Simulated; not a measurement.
# CdTe: the change of energy above lowest point with volume scale

All results are calculated. Free energy against uniform scaling of the volume at fixed shape and fractions; periodic cell, basis, potentials, k mesh and filling as listed.

The cell before it is scaled or strained (space group P6_3mc, No. 186):
```
CdTe
1.0
      4.6333     0.0000     0.0000
     -2.3166     4.0125     0.0000
      0.0000     0.0000     7.6024
Cd Te
2 2
Direct
  0.33333 0.66667 0.00036
  0.66667 0.33333 0.50036
  0.33333 0.66667 0.37464
  0.66667 0.33333 0.87464
```

Settings of every row: functional r2SCAN; dispersion none; potentials PAW; wave cutoff 557.83 eV; density cutoff 2231.3 eV; k mesh 5x5x3; k shift 0x0x0; occupations fixed; smearing width 0 eV; spin none.

Limits: no spin-orbit coupling, which can matter with elements this heavy; the cell comes from a prototype or a list of computed structures and needn't be the stable phase.

| row | volume scale | V (Å³/atom) | energy above lowest point (meV/atom) |
| --- | --- | --- | --- |
| 1 | 0.88 | 31.094 | 79.7 |
| 2 | 0.92 | 32.508 | ? |
| 3 | 0.96 | 33.921 | 7.3 |
| 4 | 1 | 35.334 | 0 |
| 5 | 1.04 | 36.748 | 6.8 |
| 6 | 1.08 | 38.161 | 25 |
| 7 | 1.12 | 39.574 | 52.1 |

Question: what energy above lowest point should row 2 give?

Worked fit of energy above lowest point. Take u = (V_r/V)^(2/3) − 1 with V_r = 36.041 Å³ an atom, which is twice the finite (Eulerian) strain; such expansions in the strain, on which the Birch-Murnaghan equation of state is built, carry the rest volume and the bulk modulus. The shown rows have u = 0.10344, 0.04124, 0.0133, -0.01287, -0.03739, -0.06044. Least squares give energy above lowest point = 1.84 − 266.11 × u + 9540.6 × u² + 2989 × u³ meV/atom; a parabola predicts inner rows, each left out in turn, worse (root mean square 0.48 against 0.046 meV/atom). All shown rows lie on it to the printed digit. Its lowest point lies at u = 0.0139, or V = 35.3 Å³ an atom, and the curvature there gives the bulk modulus at fixed shape and fractions, B = (4/9)(1 + u)² E″(u)/V = 40.1 GPa. Letting shape and atoms relax would as a rule lower it, by much in layered, chain or molecular crystals. The withheld row has u = 0.0712, so the fit gives 1.84 − 266.11 × (0.0712) + 9540.6 × (0.0712)² + 2989 × (0.0712)³ = 32.3 meV/atom.

The calculation gave 32.4 meV/atom. The fit lies 0.1 meV/atom (0.13 % of the column's range) below it, one unit of the last digit.

Timing: 7 timed runs behind this (inputs of 4 atoms) took 9.6 to 10 s of wall time each (median 9.9 s), on one thread of Intel Xeon Platinum 8259CL (Skylake/Cascade Lake). The hosts were shared, so the times are rough. The program was a development build.
